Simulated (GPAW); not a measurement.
Input of a GPAW 26.7.0 run:

run.py

```python
from ase import Atoms
from ase.filters import FrechetCellFilter
from ase.io import write
from ase.optimize import BFGS
from gpaw import GPAW, PW, setup_paths

setup_paths.insert(0, '.')

atoms = Atoms(['Ti', 'Si'],
              cell=[[1.816178, -2.117624, 0.0],
                    [1.816178, 2.117624, 0.0],
                    [0.0, 0.0, 3.803934]],
              scaled_positions=[[0.5, 0.5, 0.0],
                                [0.0, 0.0, 0.5]],
              pbc=True)

calc = GPAW(mode=PW(600),
            xc='GGA_X_B88+GGA_C_P86',
            kpts={'size': (7, 7, 5), 'gamma': True},
            occupations={'name': 'fermi-dirac', 'width': 0.05},
            nbands=18,
            convergence={'density': 1e-06, 'energy': 1e-06, 'eigenstates': 1e-10},
            maxiter=150,
            txt='gpaw.txt')
atoms.calc = calc
opt = BFGS(FrechetCellFilter(atoms), trajectory='relax.traj', logfile='-')
done = opt.run(fmax=0.02, steps=40)
calc.write('gs.gpw')
write('result.traj', atoms)
print('Converged:', done)
print('Cell:', atoms.cell.cellpar().round(4))
print('Volume:', round(atoms.get_volume(), 4))
print(atoms.get_scaled_positions().round(5))
```

Potentials or basis: PAW data sets generated in the run's folder for this functional, pw.

The run is started by

```bash
$ gpaw-setup -f GGA_X_B88+GGA_C_P86 Si Ti
$ OMP_NUM_THREADS=1 python run.py
```

Estimate the relaxed cell.

a = 2.785 Å, b = 2.785 Å, c = 3.820 Å, α = 90.00°, β = 90.00°, γ = 97.59°.

What does it give for the relaxed volume?

14.69 Å³/atom.

Step by step:
| step | energy change (eV) | largest force (eV/Å) | pressure (GPa) | volume (Å³) |
| --- | --- | --- | --- | --- |
| 1 | 0.0000 | 0.0000 | 0.79 | 29.26 |
| 2 | -0.0008 | 0.0000 | 0.54 | 29.30 |
| 3 | -0.0031 | 0.0000 | -0.50 | 29.50 |
| 4 | -0.0033 | 0.0000 | -0.52 | 29.50 |
| 5 | -0.0034 | 0.0000 | -0.25 | 29.42 |
| 6 | -0.0033 | 0.0000 | -0.06 | 29.38 |

Caveat: the real-space grid changes only in steps as the cell moves.

Cost: the BP86 cell relaxation behind this (2 atoms in its input) took 39 s on one thread of Intel Xeon 6975P-C (Granite Rapids). The host was shared with other jobs.
